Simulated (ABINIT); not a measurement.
# NbB2 (P6/mmm) in ABINIT: a series of runs

One crystal, NbB2, is run at these levels: PBE, LDA, r2SCAN, WC; tasks: single point, relaxation of cell and atoms.

Everything below comes from runs of ABINIT 10.8.3 (patched build). Logs are shortened: lines on timing, memory, paths and dates and some standing lists are left out, and cuts for length are marked. The log counts tension as positive stress, the text compression.

## Step 1: The crystal as given

The structure is hexagonal, space group P6/mmm (No. 191). The conventional cell has a = 3.086 Å, b = 3.086 Å, c = 3.306 Å, α = 90.00°, β = 90.00°, γ = 120.00°. Nb (site symmetry 6/mmm) is surrounded by 12 B at 2.43 Å. B (site symmetry -6m2) is surrounded by 3 B at 1.78 Å.

## Step 2: Single point, PBE

Input file run.abi:

```
# Pseudopotentials
pp_dirpath "./"
pseudos "Nb.GGA_PBE-JTH.xml, B.GGA_PBE-JTH.xml"

# Structure
acell 3.086 3.086 3.306 Angstrom
rprim
     1.0000000000     0.0000000000     0.0000000000
    -0.5000000000     0.8660254038     0.0000000000
     0.0000000000     0.0000000000     1.0000000000
ntypat 2
znucl 41 5
natom 3
typat 1 2 2
xred
     0.0000000000     0.0000000000     0.0000000000
     0.6666666667     0.3333333333     0.5000000000
     0.3333333333     0.6666666667     0.5000000000

# Plane-wave basis
ecut 15.0
pawecutdg 30.0

# k points
kptopt 1
ngkpt 8 8 6
nshiftk 1
shiftk 0.0 0.0 0.0

# Exchange and correlation
ixc 11

# Bands and occupations
nband 14
occopt 3
tsmear 0.00183747

# SCF cycle
nstep 100
tolvrs 1.0e-9

# Output
iomode 3
prtwf 0
prtden 0
prteig 0
prtebands 0
```

Potentials or basis: JTH PAW PBE v2.0.

Run with:

```console
abinit run.abi > log 2>&1
```

run.abo:

```text
.Version 10.8.3 of ABINIT
 Symmetries : space group P6/m m m (#191); Bravais hP (primitive hexag.)
================================================================================
 Values of the parameters that define the memory need of the present run
     intxc =       0    ionmov =       0      iscf =      17    lmnmax =      18
     lnmax =       6     mgfft =      24  mpssoang =       3    mqgrid =    3001
     natom =       3  nloc_mem =       2    nspden =       1   nspinor =       1
    nsppol =       1      nsym =      24    n1xccc =       1    ntypat =       2
    occopt =       3   xclevel =       2
       mpw =         519          nfft =       13824          nkpt =          40
 PAW method is used; the additional fine FFT grid is defined by:
   mgfftf=        32    nfftf =     28800
================================================================================
================================================================================

--------------------------------------------------------------------------------
------------- Echo of variables that govern the present computation ------------
--------------------------------------------------------------------------------
 -outvars: echo values of preprocessed input variables --------
            acell      5.8316948246E+00  5.8316948246E+00  6.2474345723E+00 Bohr
              amu      9.29063800E+01  1.08110000E+01
             ecut      1.50000000E+01 Hartree
              ixc          11
         kptrlatt        8    0    0      0    8    0      0    0    6
          kptrlen      3.74846074E+01
            natom           3
            nband          14
            ngfft          24      24      24
          ngfftdg          30      30      32
             nkpt          40
            nstep         100
             nsym          24
           ntypat           2
           occopt           3
        pawecutdg      3.00000000E+01 Hartree
         pawxcdev           0
           prtden           0
        prtebands           0
           prteig           0
            prtwf           0
            rprim      1.0000000000E+00  0.0000000000E+00  0.0000000000E+00
                      -5.0000000000E-01  8.6602540380E-01  0.0000000000E+00
                       0.0000000000E+00  0.0000000000E+00  1.0000000000E+00
          spgroup         191
           tolvrs      1.00000000E-09
           tsmear      1.83747000E-03 Hartree
            typat      1  2  2
           useylm           1
           xangst      0.0000000000E+00  0.0000000000E+00  0.0000000000E+00
                       1.5430000000E+00  8.9085146538E-01  1.6530000000E+00
                       3.1119500753E-17  1.7817029308E+00  1.6530000000E+00
            xcart      0.0000000000E+00  0.0000000000E+00  0.0000000000E+00
                       2.9158474123E+00  1.6834652884E+00  3.1237172861E+00
                       5.8807333598E-17  3.3669305768E+00  3.1237172861E+00
             xred      0.0000000000E+00  0.0000000000E+00  0.0000000000E+00
                       6.6666666667E-01  3.3333333333E-01  5.0000000000E-01
                       3.3333333333E-01  6.6666666667E-01  5.0000000000E-01
            znucl       41.00000    5.00000

================================================================================

 chkinp: Checking input parameters for consistency.

================================================================================
== DATASET  1 ==================================================================

--- !DatasetInfo
iteration_state: {dtset: 1, }
dimensions: {natom: 3, nkpt: 40, mband: 14, nsppol: 1, nspinor: 1, nspden: 1, mpw: 519, }
cutoff_energies: {ecut:  15.0, pawecutdg:  30.0, }
electrons: {nelect:   1.90000000E+01, charge:   0.00000000E+00, occopt:   3.00000000E+00, tsmear:   1.83747000E-03, }
meta: {optdriver: 0, ionmov: 0, optcell: 0, iscf: 17, paral_kgb: 0, }
...

 Exchange-correlation functional for the present dataset will be:
  GGA: Perdew-Burke-Ernzerhof functional - ixc=11
  J.P.Perdew, K.Burke, M.Ernzerhof, PRL 77, 3865 (1996)

 Real(R)+Recip(G) space primitive vectors, cartesian coordinates (Bohr,Bohr^-1):
 R(1)=  5.8316948  0.0000000  0.0000000  G(1)=  0.1714767  0.0990021  0.0000000
 R(2)= -2.9158474  5.0503959  0.0000000  G(2)=  0.0000000  0.1980043  0.0000000
 R(3)=  0.0000000  0.0000000  6.2474346  G(3)=  0.0000000  0.0000000  0.1600657
 Unit cell volume ucvol=  1.8400174E+02 bohr^3
 Angles (23,13,12)=  9.00000000E+01  9.00000000E+01  1.20000000E+02 degrees

 Coarse grid specifications (used for wave-functions):

 getcut: wavevector=  0.0000  0.0000  0.0000  ngfft=  24  24  24
         ecut(hartree)=     15.000   => boxcut(ratio)=   2.20343

 getcut : COMMENT -
  Note that boxcut > 2.2 ; recall that boxcut=Gcut(box)/Gcut(sphere) = 2
  is sufficient for exact treatment of convolution.
  Such a large boxcut is a waste : you could raise ecut
  e.g. ecut=   18.206598 Hartrees makes boxcut=2

 Fine grid specifications (used for densities):

 getcut: wavevector=  0.0000  0.0000  0.0000  ngfft=  30  30  32
         ecut(hartree)=     30.000   => boxcut(ratio)=   2.07741

--- Pseudopotential description ------------------------------------------------
- pspini: atom type   1  psp file is ./Nb.GGA_PBE-JTH.xml
 Pseudopotential format is: paw10
 basis_size (lnmax)=  6 (lmn_size= 18), orbitals=   0   0   1   1   2   2
 Spheres core radius: rc_sph= 2.22094190
 Shapefunction is BESSEL type: shapef(r,l)=aa(1,l)*jl(q(1,l)*r)+aa(2,l)*jl(q(2,l)*r)
 Radius for shape functions =  1.90969629
 Compensation charge density is not taken into account in XC energy/potential

- pspini: atom type   2  psp file is ./B.GGA_PBE-JTH.xml
 Pseudopotential format is: paw10
 basis_size (lnmax)=  4 (lmn_size=  8), orbitals=   0   0   1   1
 Spheres core radius: rc_sph= 1.70616958
 Shapefunction is SIN type: shapef(r)=[sin(pi*r/rshp)/(pi*r/rshp)]**2
 Radius for shape functions =  1.40269776
 Compensation charge density is not taken into account in XC energy/potential

   4.56948581E+02                                ecore*ucvol(ha*bohr**3)
--------------------------------------------------------------------------------

================================================================================

--- !BeginCycle
iteration_state: {dtset: 1, }
solver: {iscf: 17, nstep: 100, nline: 4, wfoptalg: 10, }
tolerances: {tolvrs: 1.00E-09, }
...

     iter   Etot(hartree)      deltaE(h)  residm     nres2
 ETOT  1  -63.276957686029    -6.328E+01 4.919E-01 1.522E+01
 ETOT  2  -63.335659344988    -5.870E-02 1.745E-02 2.510E+00
 ETOT  3  -63.332489003594     3.170E-03 1.053E-02 2.545E-01
 ETOT  4  -63.332774187547    -2.852E-04 1.450E-03 3.204E-03
 ETOT  5  -63.332764442283     9.745E-06 5.646E-04 6.465E-04
 ETOT  6  -63.332764829233    -3.870E-07 5.103E-04 2.156E-04
 ETOT  7  -63.332764287580     5.417E-07 2.252E-04 2.910E-06
 ETOT  8  -63.332764297235    -9.655E-09 2.481E-04 4.483E-07
 ETOT  9  -63.332764297837    -6.028E-10 1.153E-04 5.306E-07
 ETOT 10  -63.332764294575     3.262E-09 1.076E-04 1.048E-08
 ETOT 11  -63.332764294584    -8.875E-12 5.236E-05 5.010E-10

 At SCF step   11       nres2   =  5.01E-10 < tolvrs=  1.00E-09 =>converged.

 Cartesian components of stress tensor (hartree/bohr^3)
  sigma(1 1)= -1.91665157E-04  sigma(3 2)=  0.00000000E+00
  sigma(2 2)= -1.91665157E-04  sigma(3 1)=  0.00000000E+00
  sigma(3 3)= -1.88321939E-04  sigma(2 1)=  0.00000000E+00

--- !ResultsGS
iteration_state: {dtset: 1, }
comment   : Summary of ground state results
lattice_vectors:
- [  5.8316948,   0.0000000,   0.0000000, ]
- [ -2.9158474,   5.0503959,   0.0000000, ]
- [  0.0000000,   0.0000000,   6.2474346, ]
lattice_lengths: [   5.83169,    5.83169,    6.24743, ]
lattice_angles: [ 90.000,  90.000, 120.000, ] # degrees, (23, 13, 12)
lattice_volume:   1.8400174E+02
convergence: {deltae: -8.875E-12, res2:  5.010E-10, residm:  5.236E-05, diffor: null, }
etotal    :  -6.33327643E+01
entropy   :   0.00000000E+00
fermie    :   5.53987571E-01
cartesian_stress_tensor: # hartree/bohr^3
- [ -1.91665157E-04,   0.00000000E+00,   0.00000000E+00, ]
- [  0.00000000E+00,  -1.91665157E-04,   0.00000000E+00, ]
- [  0.00000000E+00,   0.00000000E+00,  -1.88321939E-04, ]
pressure_GPa:   5.6062E+00
xred      :
- [  0.0000E+00,   0.0000E+00,   0.0000E+00, Nb]
- [  6.6667E-01,   3.3333E-01,   5.0000E-01,  B]
- [  3.3333E-01,   6.6667E-01,   5.0000E-01,  B]
cartesian_forces: # hartree/bohr
- [ -0.00000000E+00,  -0.00000000E+00,  -0.00000000E+00, ]
- [ -0.00000000E+00,  -6.66444100E-30,  -0.00000000E+00, ]
- [ -0.00000000E+00,   6.66444100E-30,  -0.00000000E+00, ]
force_length_stats: {min:   0.00000000E+00, max:   6.66444100E-30, mean:   4.44296067E-30, }
...

 Integrated electronic density in atomic spheres:
 ------------------------------------------------
 Atom  Sphere_radius  Integrated_density
    1        2.22094         10.26890756
    2        1.70617          1.91123827
    3        1.70617          1.91123827

================================================================================

 ----iterations are completed or convergence reached----

 Mean square residual over all n,k,spin=   25.805E-08; max=  52.364E-06
 reduced coordinates (array xred) for    3 atoms
       0.000000000000      0.000000000000      0.000000000000
       0.666666666667      0.333333333333      0.500000000000
       0.333333333333      0.666666666667      0.500000000000
 rms dE/dt=  1.5867E-29; max dE/dt=  3.3658E-29; dE/dt below (all hartree)
    1       0.000000000000      0.000000000000      0.000000000000
    2       0.000000000000      0.000000000000      0.000000000000
    3       0.000000000000     -0.000000000000      0.000000000000

 cartesian coordinates (angstrom) at end:
    1      0.00000000000000     0.00000000000000     0.00000000000000
    2      1.54300000000000     0.89085146537560     1.65300000000000
    3      0.00000000000000     1.78170293075120     1.65300000000000

 cartesian forces (hartree/bohr) at end:
    1     -0.00000000000000    -0.00000000000000    -0.00000000000000
    2     -0.00000000000000    -0.00000000000000    -0.00000000000000
    3     -0.00000000000000     0.00000000000000    -0.00000000000000
 frms,max,avg= 3.1416476E-30 6.6644410E-30   0.000E+00  0.000E+00  0.000E+00 h/b

 cartesian forces (eV/Angstrom) at end:
    1     -0.00000000000000    -0.00000000000000    -0.00000000000000
    2     -0.00000000000000    -0.00000000000000    -0.00000000000000
    3     -0.00000000000000     0.00000000000000    -0.00000000000000
 frms,max,avg= 1.6155002E-28 3.4269934E-28   0.000E+00  0.000E+00  0.000E+00 e/A
 length scales=  5.831694824551  5.831694824551  6.247434572251 bohr
              =  3.086000000000  3.086000000000  3.306000000000 angstroms
 Fermi (or HOMO) energy (hartree) =   0.55399   Average Vxc (hartree)=  -0.48085
 Eigenvalues (hartree) for nkpt=  40  k points:
 kpt#   1, nband= 14, wtk=  0.00260, kpt=  0.0000  0.0000  0.0000 (reduced coord)
  -1.49792   -0.62247   -0.60600   -0.60600    0.02237    0.39091    0.39091    0.39196
   0.43337    0.59852    0.59852    0.66690    0.66690    0.71095
      occupation numbers for kpt#   1
   2.00000    2.00000    2.00000    2.00000    2.00000    2.00000    2.00000    2.00000
   2.00000    0.00000    0.00000    0.00000    0.00000    0.00000
 prteigrs : prtvol=0 or 1, do not print more k-points.

--- !EnergyTerms
iteration_state     : {dtset: 1, }
comment             : Components of total free energy in Hartree
kinetic             :  1.68408503281772E+01
hartree             :  9.09160722009989E+00
xc                  : -8.98376057686628E+00
Ewald energy        : -5.73071140233684E+01
psp_core            :  2.48339273919959E+00
local_psp           : -4.04314176497400E+01
PAW spherical_terms :  1.49742235910127E+01
internal            : -6.33322183714853E+01
'-kT*entropy'       : -5.40849238335219E-04
total_energy        : -6.33327592207236E+01
total_energy_eV     : -1.72337217317882E+03
...

--- !EnergyTermsDC
iteration_state     : {dtset: 1, }
comment             : '"Double-counting" decomposition of free energy'
band_energy         : -3.15040459336079E+00
Ewald energy        : -5.73071140233684E+01
psp_core            :  2.48339273919959E+00
xc_dc               : -7.30837269123137E+00
PAW spherical_terms :  1.95027512341524E+00
internal            : -6.33322234453457E+01
'-kT*entropy'       : -5.40849238335219E-04
total_energy_dc     : -6.33327642945840E+01
total_energy_dc_eV  : -1.72337231124560E+03
...

--- !EnergyTermsWithPAWCore
iteration_state     : {dtset: 1, }
comment             : 'Components of total free energy, including PAW core contributions'
Total energy        : -3.86976283593066E+03
Total energy DC     : -3.86976284100452E+03
Total energy (eV)   : -1.05301611208852E+05
Total energy DC (eV): -1.05301611346919E+05
...

 Cartesian components of stress tensor (hartree/bohr^3)
  sigma(1 1)= -1.91665157E-04  sigma(3 2)=  0.00000000E+00
  sigma(2 2)= -1.91665157E-04  sigma(3 1)=  0.00000000E+00
  sigma(3 3)= -1.88321939E-04  sigma(2 1)=  0.00000000E+00

-Cartesian components of stress tensor (GPa)         [Pressure=  5.6062E+00 GPa]
- sigma(1 1)= -5.63898359E+00  sigma(3 2)=  0.00000000E+00
- sigma(2 2)= -5.63898361E+00  sigma(3 1)=  0.00000000E+00
- sigma(3 3)= -5.54062274E+00  sigma(2 1)=  0.00000000E+00

== END DATASET(S) ==============================================================
================================================================================

 -outvars: echo values of variables after computation  --------
            acell      5.8316948246E+00  5.8316948246E+00  6.2474345723E+00 Bohr
           etotal     -6.3332764295E+01
            fcart     -0.0000000000E+00 -0.0000000000E+00 -0.0000000000E+00
                      -0.0000000000E+00 -6.6644410037E-30 -0.0000000000E+00
                      -0.0000000000E+00  6.6644410037E-30 -0.0000000000E+00
            rprim      1.0000000000E+00  0.0000000000E+00  0.0000000000E+00
                      -5.0000000000E-01  8.6602540380E-01  0.0000000000E+00
                       0.0000000000E+00  0.0000000000E+00  1.0000000000E+00
           strten     -1.9166515669E-04 -1.9166515717E-04 -1.8832193933E-04
                       0.0000000000E+00  0.0000000000E+00  0.0000000000E+00
           xangst      0.0000000000E+00  0.0000000000E+00  0.0000000000E+00
                       1.5430000000E+00  8.9085146538E-01  1.6530000000E+00
                       3.1119500753E-17  1.7817029308E+00  1.6530000000E+00
             xred      0.0000000000E+00  0.0000000000E+00  0.0000000000E+00
                       6.6666666667E-01  3.3333333333E-01  5.0000000000E-01
                       3.3333333333E-01  6.6666666667E-01  5.0000000000E-01
 Calculation completed.
```

It took 11 s on 1 thread of Arm Neoverse V2, shared host; peak memory 0.09 GiB.

Results:

```
Free energy            : -1723.3723 eV
Band gap on the k mesh : none (metal or under the smearing width)
```

Levels at points of the mesh, in eV from the Fermi level:
```tsv
k point	band 5	band 6	band 7	band 8	band 9	band 10	band 11	band 12	band 13	band 14
(0.00, 0.00, 0.00)	-14.47	-4.44	-4.44	-4.41	-3.28	1.21	1.21	3.07	3.07	4.27
(0.50, 0.00, 0.00)	-10.69	-9.94	-5.36	-4.58	-4.36	0.26	1.63	2.54	3.16	5.96
(0.00, 0.00, 0.50)	-12.12	-8.74	-2.07	-2.07	-1.84	-1.84	-1.27	-1.27	0.56	4.20
(0.50, 0.00, 0.50)	-11.52	-8.31	-6.39	-5.95	-3.51	2.11	2.92	3.52	5.03	5.07
```

Caveat: the cutoff is too short for stress, so the log's stress isn't used; the atomic spheres overlap.

## Step 3: Single point, LDA

Input file run.abi:

```
pp_dirpath "./"
pseudos "Nb.LDA_PW-JTH.xml, B.LDA_PW-JTH.xml"

acell 3.086 3.086 3.306 Angstrom
rprim
     1.0000000000     0.0000000000     0.0000000000
    -0.5000000000     0.8660254038     0.0000000000
     0.0000000000     0.0000000000     1.0000000000
ntypat 2
znucl 41 5
natom 3
typat 1 2 2
xcart
     0.0000000000     0.0000000000     0.0000000000
     1.5430000002     0.8908514653     1.6530000000
    -0.0000000002     1.7817029308     1.6530000000 Angstrom

ecut 15.0
pawecutdg 30.0

kptopt 1
ngkpt 6 6 5
nshiftk 1
shiftk 0.0 0.0 0.0

ixc 7

nband 14
occopt 3
tsmear 0.05 eV

nstep 100
tolvrs 1.0e-9

iomode 3
prtwf 0
prtden 0
prteig 0
prtebands 0
prtvol 2
```

Potentials or basis: JTH PAW LDA v2.0.

Run with:

```console
abinit run.abi > log 2>&1
```

Run time: 5 s. Hardware: 1 thread of Arm Neoverse V2, shared host; peak memory 0.11 GiB.

It converged, with:

```yaml
Free_energy: -1729.6398 eV
Band_gap_on_the_k_mesh: none (metal or under the smearing width)
```

Levels at points of the mesh, in eV from the Fermi level:
```csv
k point,band 6,band 7,band 8,band 9,band 10,band 11,band 12,band 13
"(0.00, 0.00, 0.00)",-4.44,-4.44,-4.42,-3.25,1.20,1.20,3.05,3.05
"(0.50, 0.00, 0.00)",-9.78,-5.36,-4.58,-4.35,0.26,1.63,2.55,3.15
```

Caveat: the k mesh is coarse (spacing up to 0.39 Å⁻¹), so the values aren't converged; the cutoff is too short for stress, so the log's stress isn't used; the atomic spheres overlap.

(Continued in part 2 of 2.)
